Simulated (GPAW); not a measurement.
CuCl, 4 atoms in the cell. The structure is hexagonal, space group P6_3mc (No. 186). The conventional cell has a = 3.910 Å, b = 3.910 Å, c = 6.420 Å, α = 90.00°, β = 90.00°, γ = 120.00°. Around Cu (site symmetry 3m) lie 4 Cl at 2.38 to 2.47 Å. Cl (site symmetry 3m) is surrounded by 4 Cu at 2.38 to 2.47 Å. 

```yaml
Program: GPAW 26.7.0
Task: dielectric tensor
Functional: LDA
Potentials_or_basis: the program's PAW data sets (release 1.2.1) made for this functional
Cutoff: 450 eV
Basis: pw
k_mesh: 6 × 6 × 4
Occupations: fermi-dirac, width 0.001 eV
Spin: no spin polarisation
Response_ecut: 80 eV
Maxiter: 150
Response_k_mesh: 12 × 12 × 7
Response_bands: 58
Kernels: "[\"RPA\", \"LR0.1\", \"ALDA\"]"
Coarser_k_mesh: 9 × 9 × 5
```

Potentials or basis: the program's PAW data sets (release 1.2.1) made for this functional, pw.

Launch:

```console
$ OMP_NUM_THREADS=1 python run.py
```

Hardware: 1 thread of Arm Neoverse V1, on a shared host.

Question: Estimate the wall time of this run.

Answer: Run time: 9.7 min on 1 thread of Arm Neoverse V1 (shared host), peak memory 1.5 GiB. Counts: scf iterations 38, plane waves 1864, bands 34, k points 24.
